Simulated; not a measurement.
**TaRu: properties at the relaxed cell**

An exercise on one series of results from a longer session: the logs are not shown, and one member is left open.

Method: DFT PBE, scalar-relativistic, plane waves, PAW.

1 further run of the same task is left out (set aside as unsound or not needed).

## The starting structure

The structure is cubic, space group Pm-3m (No. 221). The conventional cell has a = 3.174 Å, b = 3.174 Å, c = 3.174 Å, α = 90.00°, β = 90.00°, γ = 90.00°. Around Ta (site symmetry m-3m) lie 8 Ru at 2.75 Å. Ru (site symmetry m-3m) has 8 Ta at 2.75 Å as nearest neighbours.

Coordinates:

```cif
data_structure
_symmetry_space_group_name_H-M 'P 1'
_symmetry_Int_Tables_number 1
_cell_length_a 3.1737
_cell_length_b 3.1737
_cell_length_c 3.1737
_cell_angle_alpha 90.000
_cell_angle_beta 90.000
_cell_angle_gamma 90.000
_cell_volume 31.97
loop_
_atom_site_label
_atom_site_type_symbol
_atom_site_fract_x
_atom_site_fract_y
_atom_site_fract_z
_atom_site_occupancy
Ta1 Ta 0.50000 0.50000 0.50000 1
Ru1 Ru 0.00000 0.00000 0.00000 1
```

It is the result of an earlier relaxation at this level (volume 15.98 Å³/atom; gap on the mesh: none (metal)).

Set-up of the first run:

input.yaml reads:

```yaml
crystal:
  lattice:
    - [3.1736664325, 0.0, 0.0]
    - [0.0, 3.1736664325, 0.0]
    - [0.0, 0.0, 3.1736664325]
  atoms:
    - { symbol: Ta, position: [0.5, 0.5, 0.5] }
    - { symbol: Ru, position: [0.0, 0.0, 0.0] }
basis:
  ecutwfc: 420
kpoints:
  mp_grid: { grid: [14, 14, 14] }
  band_path:
    path:
      - [[0.0, 0.0, 0.0], [0.0, 0.5, 0.0], [0.5, 0.5, 0.0], [0.0, 0.0, 0.0], [0.5, 0.5, 0.5], [0.0, 0.5, 0.0]]
      - [[0.5, 0.5, 0.5], [0.5, 0.5, 0.0]]
    npoints: 14
hamiltonian:
  xc: pbe
scf:
  occupations: { method: gaussian, width: 0.1 }
  n_extra_bands: 6
output:
  forces: true
  stress: true
  eigenvalues: true
  populations: true
  dos: { projected: true, de: 0.02, nscf_kmesh: { grid: [21, 21, 21] } }
  bader: true
  write_density: true
  write_potential: true
  elf: true
  volumetric_format: npy
```

Command:

```sh
> dft run input.yaml --threads 1 --pin off --max-ram 2560MiB --backend cpu --events-out ev --progress --plain --runs-dir out
```

Among the steps run: Bands, states and charges; Volume × 0.97; Volume × 1.03; Volume × 0.94; Volume × 1.06.

One of the session's tables, all rows but one given; the rest of the session is left out.

It belongs to the step «Equation of state». 

```
volume (Å³/atom)  energy above the lowest point (meV/atom)  pressure (GPa)
          15.024                                      50.0           17.68
          15.503                                      11.8            8.15
          15.983                                       0.0            0.00
          16.462                                         ?               ?
          16.942                                      40.9          -12.87
```

**Question.** Estimate the row for volume (Å³/atom) = 16.462.

Worked estimate for «energy above the lowest point (meV/atom)». A straight line through the neighbours (15.983, 0.0) and (16.942, 40.9) gives 0.0 + (40.9 − 0.0) × (16.462 − 15.983) / (16.942 − 15.983) = 20.4; a parabola fitted to 3 rows on both sides gives 9.7.

As computed: energy above the lowest point (meV/atom): 10.8; pressure (GPa): -6.95. In «energy above the lowest point (meV/atom)» the line misses by +9.6 and the parabola by -1.1.

Wall times with 2 atoms in the input, where recorded: PBE single point (5 runs), 3.5 to 29 s each on one thread of Arm Neoverse V1; PBE cell relaxation, 11 s on one thread of Intel Xeon 6975P-C (Granite Rapids). This isn't a like-for-like benchmark. The hosts were shared with other jobs. The program was a development build.
